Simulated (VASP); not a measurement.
# Ga2AsP (R3m) in VASP: reference runs

How does Ga2AsP come out in PBE? The cell is run as given.

All numbers are computed with VASP 6.6.1; they aren't measurements. Logs are shortened: lines on timing, memory, paths and dates and some standing lists are left out, and cuts for length are marked.

## 1. Starting point

It takes space group R3m (No. 160, trigonal). The conventional cell has a = 3.930 Å, b = 3.930 Å, c = 19.252 Å, α = 90.00°, β = 90.00°, γ = 120.00°. As (site symmetry 3m) has 4 Ga at 2.42 to 2.45 Å as nearest neighbours. Around Ga (site symmetry 3m) lie 1 P at 2.36 Å and 3 As at 2.42 Å. Ga (site symmetry 3m) is surrounded by 3 P at 2.39 Å and 1 As at 2.45 Å. P (site symmetry 3m) has 4 Ga at 2.36 to 2.39 Å as nearest neighbours.

The cell comes from a database or a generator and needn't be the stable form of this composition.

## 2. Single point, PBE

INCAR reads:

```
SYSTEM = Ga2AsP
ALGO = Normal
EDIFF = 1E-7
ENCUT = 520
GGA = PE
ISIF = 2
ISMEAR = -1
LASPH = .TRUE.
LCHARG = .FALSE.
LREAL = .FALSE.
LWAVE = .FALSE.
NBANDS = 26
NELM = 80
PREC = Accurate
SIGMA = 0.05
```

KPOINTS reads:

```
k-points
0
G
  8 8 8
  0 0 0
```

POSCAR reads:

```
Ga2AsP
1.0
    1.9651094380      1.1345564630      6.4172648725
   -1.9651094380      1.1345564630      6.4172648725
    0.0000000000     -2.2691129260      6.4172648725
As Ga P
1 2 1
Direct
    0.8750665300      0.8750665300      0.8750665300
    0.4975089600      0.4975089600      0.4975089600
    0.0024443000      0.0024443000      0.0024443000
    0.3749802200      0.3749802200      0.3749802200
```

Potentials or basis: VASP PAW PBE potentials, release 64 (As, Ga_d, P).

Started as:

```sh
cat potpaw_PBE.64/As/POTCAR potpaw_PBE.64/Ga_d/POTCAR potpaw_PBE.64/P/POTCAR > POTCAR
mpirun -np 1 vasp_std > vasp.out
```

OUTCAR:

```text
SYSTEM = Ga2AsP
   EDIFF = 1E-7
   ENCUT = 520
   GGA = PE
   ISIF = 2
   ISMEAR = -1
   LASPH = .TRUE.
   LREAL = .FALSE.
   NELM = 80
   PREC = Accurate

 ion  position               nearest neighbor table
   1  0.875  0.875  0.875-   2 2.42   2 2.42   2 2.42   3 2.45
   2  0.498  0.498  0.498-   4 2.36   1 2.42   1 2.42   1 2.42
   3  0.002  0.002  0.002-   4 2.39   4 2.39   4 2.39   1 2.45
   4  0.375  0.375  0.375-   2 2.36   3 2.39   3 2.39   3 2.39

  LATTYP: Found a trigonal (rhomboedric) cell.
 ALAT       =     6.8066263240
 COS(alpha) =     0.8332984413

  Lattice vectors:

 A1 = (   1.9651094380,   1.1345564630,   6.4172648725)
 A2 = (  -1.9651094380,   1.1345564630,   6.4172648725)
 A3 = (   0.0000000000,  -2.2691129260,   6.4172648725)

Analysis of symmetry for initial positions (statically):
=====================================================================
 Subroutine PRICEL returns:
 Original cell was already a primitive cell.

 Routine SETGRP: Setting up the symmetry group for a
 trigonal (rhombohedral) supercell.

 Subroutine GETGRP returns: Found  6 space group operations
 (whereof  6 operations were pure point group operations)
 out of a pool of 12 trial point group operations.

The static configuration has the point symmetry C_3v.

Analysis of symmetry for dynamics (positions and initial velocities):
=====================================================================
 Subroutine PRICEL returns:
 Original cell was already a primitive cell.

 Routine SETGRP: Setting up the symmetry group for a
 trigonal (rhombohedral) supercell.

 Subroutine GETGRP returns: Found  6 space group operations
 (whereof  6 operations were pure point group operations)
 out of a pool of 12 trial point group operations.

The dynamic configuration has the point symmetry C_3v.

 Subroutine INISYM returns: Found  6 space group operations
 (whereof  6 operations are pure point group operations),
 and found     1 'primitive' translations

----------------------------------------------------------------------------------------

                                     Primitive cell

  volume of cell :      85.8448

  direct lattice vectors                    reciprocal lattice vectors
     1.965109438  1.134556463  6.417264872     0.254438756  0.146900284  0.051943209
    -1.965109438  1.134556463  6.417264872    -0.254438756  0.146900284  0.051943209
     0.000000000 -2.269112926  6.417264872     0.000000000 -0.293800568  0.051943209

  length of vectors
     6.806626324  6.806626324  6.806626324     0.298356952  0.298356952  0.298356952
[... 87 lines left out ...]
   EDIFFG = 0.1E-05   stopping-criterion for IOM
   NSW    =      0    number of steps for IOM
   IBRION =     -1    ionic relax: 0-MD 1-quasi-New 2-CG
   NFREE  =      0    steps in history (QN), initial steepest desc. (CG)
   ISIF   =      2    stress and relaxation
   ISYM   =      2    0-nonsym 1-usesym 2-fastsym
   POTIM  = 0.5000    time-step for ionic-motion
   TEBEG  =    0.0;   TEEND  =   0.0 temperature during run
   PSTRESS=    0.0 pullay stress
   NELECT =      36.0000    total number of electrons
   NUPDOWN=      -1.0000    fix difference up-down
   EMIN   =  10.00;   EMAX   =-10.00  energy-range for DOS
   EFERMI =   0.00;   METHOD = LEGACY
   ISMEAR =    -1;   SIGMA  =   0.05  broadening in eV -4-tet -1-fermi 0-gaus
   EFERMI_NEDOS =   21; number of points for ismear=-14 and -15
   IALGO  =     38    algorithm
   IMIX   =      4    mixing-type and parameters
     AMIX     =   0.40;   BMIX     =  1.00
     AMIX_MAG =   1.60;   BMIX_MAG =  1.00
  volume/ion in A,a.u.               =      21.46       144.83
  Fermi-wavevector in a.u.,A,eV,Ry     =   1.225381  2.315633 20.429929  1.501557
  Thomas-Fermi vector in A             =   2.360421
   LORBIT       =      0    0 simple, 1 ext, 2 COOP (PROOUT), +10 PAW based schemes
   GGA     = PE    functional components
   LHFCALC =     F    Hartree Fock is set to
   AEXX    =    0.0000 exact exchange contribution
   IVDW    =     0    specifies the selected vdW correction
   LEPSILON=     F    determine dielectric tensor
   LRPA    =     F    only Hartree local field effects (RPA)
 non-spin polarized calculation
  energy-cutoff  :      520.00
  volume of cell :       85.84
 maximum number of plane-waves:      2346
 NGX is ok and might be reduce to    54
   NGX = 25   NGY = 25   NGZ = 25

 number of electron      36.0000004 magnetization

 Free energy of the ion-electron system (eV)
  ---------------------------------------------------
  ext. energy  EPLUGINS =         0.00000000
  ---------------------------------------------------
  free energy    TOTEN  =       -17.32875115 eV

  energy without entropy =      -17.32875071  energy(sigma->0) =      -17.32875093

 E-fermi :   4.8631     XC(G=0):  -9.6960

 val. band max:        4.3380154184   @ k =   0.0000   0.0000   0.0000
 cond. band min:       5.3302425109   @ k =   0.0000   0.0000   0.0000
 fundamental gap:      0.9922270925
 Fermi energy:         4.8630742523

 k-point     1 :       0.0000    0.0000    0.0000
  band No.  band energies     occupation
      1     -10.5551      2.00000
      2     -10.4918      2.00000
      3     -10.4918      2.00000
      4     -10.4211      2.00000
      5     -10.4211      2.00000
      6     -10.3948      2.00000
[... 685 lines left out ...]
     25      10.5933      0.00000
     26      11.1453      0.00000

 [... further k-points ...]

------------------------ aborting loop because EDIFF is reached ----------------------------------------

  FORCE on cell =-STRESS in cart. coord.  units (eV):
  Direction    XX          YY          ZZ          XY          YZ          ZX
  --------------------------------------------------------------------------------------
  -------------------------------------------------------------------------------------
  Total        1.4620645      1.4620645      1.4933752      0.0000000     -0.0000000      0.0000000
  in kB       27.2874558     27.2874558     27.8718280      0.0000000     -0.0000000      0.0000000
  external PRESSURE =      27.4822465 kB  Pullay stress =       0.0000000 kB

 VOLUME and BASIS-vectors are now :
 -----------------------------------------------------------------------------
  energy-cutoff  :      520.00
  volume of cell :       85.84
      direct lattice vectors                 reciprocal lattice vectors
     1.965109438  1.134556463  6.417264872     0.254438756  0.146900284  0.051943209
    -1.965109438  1.134556463  6.417264872    -0.254438756  0.146900284  0.051943209
     0.000000000 -2.269112926  6.417264872     0.000000000 -0.293800568  0.051943209

 POSITION                                       TOTAL-FORCE (eV/Angst)
 -----------------------------------------------------------------------------------
      0.00000      0.00000     16.84660         0.000000      0.000000      0.037290
      0.00000      0.00000      9.57794         0.000000     -0.000000     -0.053562
      0.00000      0.00000      0.04706         0.000000      0.000000      0.045735
      0.00000      0.00000      7.21904         0.000000     -0.000000     -0.029464
 -----------------------------------------------------------------------------------
    total drift:                                0.000000     -0.000000     -0.000015

  FREE ENERGIE OF THE ION-ELECTRON SYSTEM (eV)
  ---------------------------------------------------
  free  energy   TOTEN  =       -17.3287511548 eV

  energy  without entropy=      -17.3287507109  energy(sigma->0) =      -17.32875093
```

Wall time 6 min (1 thread of Intel Xeon Platinum 8488C (Sapphire Rapids), shared host); peak memory 0.45 GiB.

Results:

```yaml
Free_energy: -17.3288 eV
Pressure: 2.7 GPa
Largest_force: 0.054 eV/Å
Band_gap_on_the_k_mesh: 0.99 eV, direct
```

Forces in eV/Å, atoms in the order of the input:
```
As   0.000  0.000  0.037
Ga   0.000  0.000 -0.054
Ga   0.000  0.000  0.046
P    0.000  0.000 -0.029
```

Levels at points of the mesh, in eV from the valence-band top:
| k point | band 14 | band 15 | band 16 | band 17 | band 18 | band 19 | band 20 | band 21 | band 22 | band 23 |
| --- | --- | --- | --- | --- | --- | --- | --- | --- | --- | --- |
| (0.00, 0.00, 0.00) | -1.30 | -1.30 | -0.11 | 0.00 | 0.00 | 0.99 | 1.26 | 3.67 | 3.67 | 3.76 |
| (0.50, 0.00, 0.00) | -6.20 | -3.39 | -3.25 | -2.35 | -1.89 | 2.02 | 2.47 | 4.69 | 4.75 | 6.27 |
| (0.50, 0.50, 0.00) | -6.68 | -2.80 | -2.77 | -1.21 | -1.18 | 1.19 | 1.46 | 1.68 | 4.58 | 4.62 |
| (0.50, 0.50, 0.50) | -3.95 | -1.07 | -1.07 | -0.45 | -0.45 | 1.46 | 1.93 | 4.34 | 4.34 | 4.82 |
